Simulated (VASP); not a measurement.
ThAs:

```xyz
2
Lattice="0.0000 2.9860 2.9860 2.9860 0.0000 2.9860 2.9860 2.9860 0.0000" Properties=species:S:1:pos:R:3 pbc="T T T"
Th    0.0000    0.0000    0.0000
As    2.9860    2.9860    2.9860
```

Base run:

| Item | Value |
| --- | --- |
| Program | VASP 6.6.1 |
| Functional | AM05 |
| Potentials or basis | VASP PAW PBE potentials, release 64 (Th, As) |
| Cutoff | 520 eV |
| k mesh | 8 × 8 × 8 |
| Occupations | fermi-dirac, width 0.05 eV |
| Spin | no spin polarisation |

Its results: pressure -1.4 GPa.

Problem. After a change of settings the same cell gave: pressure 3.4 GPa. Which change was it?
A. functional from AM05 to revPBE
B. functional from AM05 to TPSS
C. functional from AM05 to LDA; potentials or basis from VASP PAW PBE potentials, release 64 (Th, As) to VASP PAW LDA potentials, release 64 (Th, As)
D. functional from AM05 to PBEsol

Solution. A.

revPBE binds less tightly than AM05, so the same cell stands under more pressure.

Caveats: the PAW data sets were made with another functional, which shifts forces and pressure a little.

Runs at the PBE level aren't shown here.

Cost: 11 timed runs behind this (inputs of 2 atoms) took 36 s to 2.6 min of wall time each (median 40 s), on one MPI rank of Intel Xeon 6975P-C (Granite Rapids). Among them: LDA band structure, 36 s; TPSS band structure, 2.3 min. The times give a sense of scale, and aren't a controlled comparison. The hosts were shared, so the times are rough.
